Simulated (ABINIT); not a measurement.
# CeIn3 (Pm-3m) in ABINIT: phonons with LDA

Aim: the phonons of CeIn3 with LDA.

All numbers are computed with ABINIT 10.8.3 (patched build); they aren't measurements. Logs are shortened: lines on timing, memory, paths and dates and some standing lists are left out, and cuts for length are marked. The log counts tension as positive stress, the text compression.

### 1 The undisturbed crystal

Symmetry: Pm-3m, No. 221, cubic system. The conventional cell has a = 4.691 Å, b = 4.691 Å, c = 4.691 Å, α = 90.00°, β = 90.00°, γ = 90.00°. Ce (site symmetry m-3m) is surrounded by 12 In at 3.32 Å. Around In (site symmetry 4/mmm) lie 4 Ce at 3.32 Å and 8 In at 3.32 Å.

### 2 Phonons, LDA, collinear spin, ferromagnetic start (cell relaxed at zero pressure by an earlier run)

run.abi reads:

```
# Datasets
ndtset 2

# Pseudopotentials
pp_dirpath "./"
pseudos "Ce.LDA_PW-JTH.xml, In.LDA_PW-JTH_sp.xml"

# Structure
acell 3*1.0 Angstrom
rprim
     4.5896930800     0.0000000000     0.0000000000
     0.0000000000     4.5896930800     0.0000000000
     0.0000000000     0.0000000000     4.5896930800
ntypat 2
znucl 58 49
natom 4
typat 1 2 2 2
chkprim 0
chksymtnons 0
tolsym 1.0e-6
xred
            0.0            0.0            0.0
            1/2            1/2            0.0
            1/2            0.0            1/2
            0.0            1/2            1/2

# Plane-wave basis
ecut 544.227725 eV
pawecutdg 40.0
ecutsm 0.5

# k points
ngkpt 8 8 8
nshiftk 1
shiftk 0.0 0.0 0.0

# Exchange and correlation
ixc 7

# Bands and occupations
nband 22
occopt 7
tsmear 0.136 eV

# Spin
nsppol 2
spinat
     0.0000000000     0.0000000000     1.0000000000
     0.0000000000     0.0000000000     0.0000000000
     0.0000000000     0.0000000000     0.0000000000
     0.0000000000     0.0000000000     0.0000000000

# SCF cycle
nstep 80

# Output
prteig 0
prtebands 0
prtwf 0
prtden 0
prtpot 0

# Dataset 1: ground state
kptopt1 1
tolvrs1 1.0e-11
prtwf1 1
tolwfr1 1.0e-14
nbdbuf1 4
nline1 6

# Dataset 2: response at q = 0 to atomic displacements
rfphon2 1
rfatpol2 1 4
rfdir2 1 1 1
getwfk2 1
kptopt2 2
nqpt2 1
qpt2 0.0 0.0 0.0
tolvrs2 1.0e-8
```

mrgddb.in reads:

```
merged_DDB
CeIn3
2
runo_DS1_DDB
runo_DS2_DDB
```

anaddb.abi reads:

```
ddb_filepath "merged_DDB"
output_file "anaddb.abo"
outdata_prefix "ana"
asr 2
chneut 0
dipdip 0
dieflag 0
enunit 0
eivec 0
nph1l 1
qph1l 0.0 0.0 0.0 1.0
```

Potentials or basis: JTH PAW LDA v2.0 sp.

Launch:

```console
mpirun --bind-to none -np 4 abinit run.abi > log 2>&1
mrgddb < mrgddb.in > mrgddb.log 2>&1
anaddb anaddb.abi > anaddb.log 2>&1
```

run.abo:

```text
.Version 10.8.3 of ABINIT
 DATASET    1 : space group Pm -3 m (#221); Bravais cP (primitive cubic)
================================================================================
 Values of the parameters that define the memory need for DATASET  1.
     intxc =       0    ionmov =       0      iscf =      17    lmnmax =      32
     lnmax =       8     mgfft =      36  mpssoang =       4    mqgrid =    3001
     natom =       4  nloc_mem =       2    nspden =       2   nspinor =       1
    nsppol =       2      nsym =      48    n1xccc =       1    ntypat =       2
    occopt =       7   xclevel =       1
       mpw =        2809          nfft =       46656          nkpt =          35
Pmy_natom=         1
 PAW method is used; the additional fine FFT grid is defined by:
   mgfftf=        50    nfftf =    125000
================================================================================
================================================================================

 DATASET    2 : space group Pm -3 m (#221); Bravais cP (primitive cubic)
================================================================================
 Values of the parameters that define the memory need for DATASET  2 (RF).
     intxc =       0      iscf =       7    lmnmax =      32     lnmax =       8
     mgfft =      36  mpssoang =       4    mqgrid =    3001     natom =       4
  nloc_mem =       2    nspden =       2   nspinor =       1    nsppol =       2
      nsym =      48    n1xccc =       1    ntypat =       2    occopt =       7
   xclevel =       1
      nfft =       46656          nkpt =         260
Pmy_natom=         1
================================================================================
================================================================================

--------------------------------------------------------------------------------
------------- Echo of variables that govern the present computation ------------
--------------------------------------------------------------------------------
 -outvars: echo values of preprocessed input variables --------
            acell      1.8897261259E+00  1.8897261259E+00  1.8897261259E+00 Bohr
              amu      1.40115000E+02  1.14820000E+02
          chkprim           0
      chksymtnons           0
             ecut      2.00000000E+01 Hartree
           ecutsm      5.00000000E-01 Hartree
           getwfk1          0
           getwfk2          1
             iscf1         17
             iscf2          7
                       outvar_i_n : Printing only first  50 k-points.
              ixc           7
           jdtset        1    2
                       outvar_i_n : Printing only first  50 k-points.
           kptopt1          1
           kptopt2          2
         kptrlatt        8    0    0      0    8    0      0    0    8
          kptrlen      6.93861034E+01
            natom           4
            nband1         22
            nband2         22
           nbdbuf1          4
           nbdbuf2          2
           ndtset           2
            ngfft          36      36      36
          ngfftdg          50      50      50
             nkpt1         35
             nkpt2        260
            nline1          6
            nline2          4
             nqpt1          0
             nqpt2          1
           nspden           2
           nsppol           2
            nstep          80
             nsym          48
           ntypat           2
                       prtocc : prtvol=0, do not print more k-points.
                       1.000000  1.000000  1.000000  1.000000  1.000000  1.000000
                       1.000000  1.000000  1.000000  1.000000  1.000000  0.000000
                       0.000000  0.000000  0.000000  0.000000  0.000000  0.000000
                       0.000000  0.000000  0.000000  0.000000
                       1.000000  1.000000  1.000000  1.000000  1.000000  1.000000
                       1.000000  1.000000  1.000000  1.000000  1.000000  0.000000
                       0.000000  0.000000  0.000000  0.000000  0.000000  0.000000
                       0.000000  0.000000  0.000000  0.000000
                       1.000000  1.000000  1.000000  1.000000  1.000000  1.000000
                       1.000000  1.000000  1.000000  1.000000  1.000000  0.000000
                       0.000000  0.000000  0.000000  0.000000  0.000000  0.000000
                       0.000000  0.000000  0.000000  0.000000
                       1.000000  1.000000  1.000000  1.000000  1.000000  1.000000
                       1.000000  1.000000  1.000000  1.000000  1.000000  0.000000
                       0.000000  0.000000  0.000000  0.000000  0.000000  0.000000
                       0.000000  0.000000  0.000000  0.000000
                       1.000000  1.000000  1.000000  1.000000  1.000000  1.000000
[... 168 lines left out ...]
                       1.000000  1.000000  1.000000  1.000000  1.000000  0.000000
                       0.000000  0.000000  0.000000  0.000000  0.000000  0.000000
                       0.000000  0.000000  0.000000  0.000000
                       1.000000  1.000000  1.000000  1.000000  1.000000  1.000000
                       1.000000  1.000000  1.000000  1.000000  1.000000  0.000000
                       0.000000  0.000000  0.000000  0.000000  0.000000  0.000000
                       0.000000  0.000000  0.000000  0.000000
                       1.000000  1.000000  1.000000  1.000000  1.000000  1.000000
                       1.000000  1.000000  1.000000  1.000000  1.000000  0.000000
                       0.000000  0.000000  0.000000  0.000000  0.000000  0.000000
                       0.000000  0.000000  0.000000  0.000000
                       1.000000  1.000000  1.000000  1.000000  1.000000  1.000000
                       1.000000  1.000000  1.000000  1.000000  1.000000  0.000000
                       0.000000  0.000000  0.000000  0.000000  0.000000  0.000000
[... 263 lines left out ...]
internal            : -4.59693980023470E+01
'-kT*entropy'       : -2.32098413954025E-03
total_energy        : -4.59717189864866E+01
total_energy_eV     : -1.25095420173298E+03
...

--- !EnergyTermsDC
iteration_state     : {dtset: 1, }
comment             : '"Double-counting" decomposition of free energy'
band_energy         : -5.05335217599086E+00
Ewald energy        : -3.70367350902954E+01
psp_core            :  3.48921488616282E+00
xc_dc               : -1.50329280153860E+01
PAW spherical_terms :  7.66440237015198E+00
internal            : -4.59693980253575E+01
'-kT*entropy'       : -2.32098413954025E-03
total_energy_dc     : -4.59717190094970E+01
total_energy_dc_eV  : -1.25095420235913E+03
...

--- !EnergyTermsWithPAWCore
iteration_state     : {dtset: 1, }
comment             : 'Components of total free energy, including PAW core contributions'
Total energy        : -2.64838982750239E+04
Total energy DC     : -2.64838982750469E+04
Total energy (eV)   : -7.20663585260944E+05
Total energy DC (eV): -7.20663585261571E+05
...

 Cartesian components of stress tensor (hartree/bohr^3)
  sigma(1 1)=  1.17247487E-05  sigma(3 2)=  0.00000000E+00
  sigma(2 2)=  1.17247487E-05  sigma(3 1)=  0.00000000E+00
  sigma(3 3)=  1.17247487E-05  sigma(2 1)=  0.00000000E+00

-Cartesian components of stress tensor (GPa)         [Pressure= -3.4495E-01 GPa]
- sigma(1 1)=  3.44954016E-01  sigma(3 2)=  0.00000000E+00
- sigma(2 2)=  3.44954016E-01  sigma(3 1)=  0.00000000E+00
- sigma(3 3)=  3.44954016E-01  sigma(2 1)=  0.00000000E+00

================================================================================
== DATASET  2 ==================================================================

--- !DatasetInfo
iteration_state: {dtset: 2, }
dimensions: {natom: 4, nkpt: 260, mband: 22, nsppol: 2, nspinor: 1, nspden: 2, mpw: 2809, }
cutoff_energies: {ecut:  20.0, pawecutdg:  40.0, }
electrons: {nelect:   2.10000000E+01, charge:   0.00000000E+00, occopt:   7.00000000E+00, tsmear:   4.99790782E-03, }
meta: {optdriver: 1, rfphon: 1, }
...

 mkfilename : getwfk/=0, take file _WFK from output of DATASET   1.

 Exchange-correlation functional for the present dataset will be:
  LDA: Perdew-Wang 92 LSD fit to Ceperley-Alder data - ixc=7
  J.P.Perdew and Y.Wang, PRB 45, 13244 (1992)

 Real(R)+Recip(G) space primitive vectors, cartesian coordinates (Bohr,Bohr^-1):
 R(1)=  8.6732629  0.0000000  0.0000000  G(1)=  0.1152969  0.0000000  0.0000000
 R(2)=  0.0000000  8.6732629  0.0000000  G(2)=  0.0000000  0.1152969  0.0000000
 R(3)=  0.0000000  0.0000000  8.6732629  G(3)=  0.0000000  0.0000000  0.1152969
 Unit cell volume ucvol=  6.5245045E+02 bohr^3
 Angles (23,13,12)=  9.00000000E+01  9.00000000E+01  9.00000000E+01 degrees
 setup1 : take into account q-point for computing boxcut.

 Coarse grid specifications (used for wave-functions):

 getcut: wavevector=  0.0000  0.0000  0.0000  ngfft=  36  36  36
         ecut(hartree)=     20.000   => boxcut(ratio)=   2.06177

 Fine grid specifications (used for densities):

 getcut: wavevector=  0.0000  0.0000  0.0000  ngfft=  50  50  50
         ecut(hartree)=     40.000   => boxcut(ratio)=   2.02485
--------------------------------------------------------------------------------

 ==>  initialize data related to q vector <==

 The list of irreducible perturbations for this q vector is:
    1)    idir= 1    ipert=   1
    2)    idir= 1    ipert=   2
    3)    idir= 3    ipert=   2

================================================================================
[... 231 lines left out ...]
 2DEtotal=    0.2175157393E+01 Ha. Also 2DEtotal=    0.591890479651E+02 eV
    (2DErelax=   -2.3479916938E+01 Ha. 2DEnonrelax=    2.5655074331E+01 Ha)
    (  non-var. 2DEtotal :    2.1751513941E+00 Ha)

================================================================================

 ---- first-order wavefunction calculations are completed ----

 ==> Compute Derivative Database <==

  Dynamical matrix, in cartesian coordinates,
   if specified in the inputs, asr has been imposed
     j1       j2             matrix element
  dir pert dir pert     real part    imaginary part

   1    1   1    1         0.0712923185         0.0000000000
   1    1   1    2        -0.0357089276         0.0000000000
   1    1   1    3        -0.0357089276         0.0000000000
   1    1   1    4         0.0001255368         0.0000000000
[... 51 lines left out ...]
   3    4   3    1        -0.0357088380         0.0000000000
   3    4   3    2        -0.0145515869         0.0000000000
   3    4   3    3         0.0046424878         0.0000000000
   3    4   3    4         0.0456179371         0.0000000000

  Phonon wavevector (reduced coordinates) :  0.00000  0.00000  0.00000
 Phonon energies in Hartree :
   0.000000E+00  0.000000E+00  0.000000E+00  4.071352E-04  4.071352E-04
   4.071352E-04  4.424590E-04  4.424590E-04  4.424590E-04  7.013873E-04
   7.013873E-04  7.013873E-04
 Phonon frequencies in cm-1    :
   0.000000E+00  0.000000E+00  0.000000E+00  8.935584E+01  8.935584E+01
   8.935584E+01  9.710853E+01  9.710853E+01  9.710853E+01  1.539367E+02
   1.539367E+02  1.539367E+02

== END DATASET(S) ==============================================================
================================================================================

 -outvars: echo values of variables after computation  --------
            acell      1.8897261259E+00  1.8897261259E+00  1.8897261259E+00 Bohr
           etotal1    -4.5971719009E+01
           etotal2     2.1751573929E+00
            fcart1    -0.0000000000E+00 -0.0000000000E+00 -0.0000000000E+00
                      -0.0000000000E+00 -0.0000000000E+00 -0.0000000000E+00
                      -0.0000000000E+00 -0.0000000000E+00 -0.0000000000E+00
                      -0.0000000000E+00 -0.0000000000E+00 -0.0000000000E+00
            fcart2     0.0000000000E+00  0.0000000000E+00  0.0000000000E+00
                       0.0000000000E+00  0.0000000000E+00  0.0000000000E+00
                       0.0000000000E+00  0.0000000000E+00  0.0000000000E+00
                       0.0000000000E+00  0.0000000000E+00  0.0000000000E+00
            rprim      4.5896930800E+00  0.0000000000E+00  0.0000000000E+00
                       0.0000000000E+00  4.5896930800E+00  0.0000000000E+00
                       0.0000000000E+00  0.0000000000E+00  4.5896930800E+00
           strten1     1.1724748696E-05  1.1724748696E-05  1.1724748696E-05
                       0.0000000000E+00  0.0000000000E+00  0.0000000000E+00
           strten2     0.0000000000E+00  0.0000000000E+00  0.0000000000E+00
                       0.0000000000E+00  0.0000000000E+00  0.0000000000E+00
           xangst      0.0000000000E+00  0.0000000000E+00  0.0000000000E+00
                       2.2948465400E+00  2.2948465400E+00  0.0000000000E+00
                       2.2948465400E+00  0.0000000000E+00  2.2948465400E+00
                       0.0000000000E+00  2.2948465400E+00  2.2948465400E+00
             xred      0.0000000000E+00  0.0000000000E+00  0.0000000000E+00
                       5.0000000000E-01  5.0000000000E-01  0.0000000000E+00
                       5.0000000000E-01  0.0000000000E+00  5.0000000000E-01
                       0.0000000000E+00  5.0000000000E-01  5.0000000000E-01
 Calculation completed.
```

Wall time 11 min (4 MPI ranks of Arm Neoverse V2, shared host); peak memory 2.3 GiB.

What came out:

```
Free energy                   : -1250.9542 eV
Pressure                      : -0.3 GPa
Band gap on the k mesh        : none (metal or under the smearing width)
Net moment                    : 0.66 μB per cell
Site moments                  : Ce +0.55; In +0.01 μB
Highest phonon frequency at Γ : 154 cm⁻¹
```

Phonon frequencies in cm⁻¹ (negative: imaginary):
| q point | frequencies |
| --- | --- |
| (0.000, 0.000, 0.000) | 0 0 0 89 89 89 97 97 97 154 154 154 |

Caveat: the magnetic or orbital state may not be the lowest; small starting moments can end in a higher magnetic state in this program; spin-orbit coupling is left out, which moves the levels of the heavy elements; this set keeps more shells in the core, which shifts pressures and gaps; without U or exact exchange the f levels are misplaced, which can close gaps and shift moments and volumes.
